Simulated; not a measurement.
How far is PAW off for MnSe?

```
CELL_PARAMETERS angstrom
0.00000 2.91000 2.91000
2.91000 0.00000 2.91000
2.91000 2.91000 0.00000
ATOMIC_POSITIONS crystal
Mn 0.00000 0.00000 0.00000
Se 0.75000 0.75000 0.75000
```

Atoms are numbered in the order listed.

The cell is COD entry 1010117, as deposited and not checked against the literature; nothing was relaxed. It is an old determination, and later ones may differ.

The magnetic state is the one reached from the start moments; no search over orders was made, so it needn't be the ground state.

Levels of theory: DFT, PBE, PAW with the program's default frozen-core files, scalar-relativistic; DFT, PBE, all-electron PAW with datasets made for the crystal, scalar-relativistic; DFT, PBE, all-electron LAPW, scalar-relativistic.

For PAW: a Γ-centred 10×10×10 k mesh, Fermi–Dirac smearing of 0.03 eV, cutoff 420 eV, spin-polarised from start moments Mn1 4 μB. The crystal-made all-electron datasets (AE datasets) take a cutoff of 340 eV at this cell. LAPW targets a basis error of 0.5 meV/atom. The runs share mesh, smearing and spin set-up. Plane-wave (PAW) pressures include the program's estimate of the Pulay term.

Stress and pressure are positive in compression.

Levels count from the Fermi level.

```csv
quantity,PAW,AE datasets,LAPW
pressure (GPa),2.86,2.88,2.88
moment of the cell (μB),4.920,4.921,4.921
highest filled spin-up level at L (eV),-0.752,-0.754,-0.754
lowest empty spin-up level at L (eV),2.483,2.482,2.482
highest filled spin-up level at Γ (eV),-3.294,-3.298,-3.298
lowest empty spin-up level at Γ (eV),0.302,0.300,0.300
highest filled spin-up level at K (eV),-1.704,-1.705,-1.705
lowest empty spin-up level at K (eV),3.273,3.272,3.272
```

PAW's pressure differs from the LAPW value by -0.02 GPa. Datasets made for the crystal and LAPW share parts of one code, so their agreement isn't an independent check.

Time and hardware: 3 timed runs behind this (inputs of 2 atoms) took 42 to 86 s of wall time each, on one thread (processor not recorded). The program was a development build.
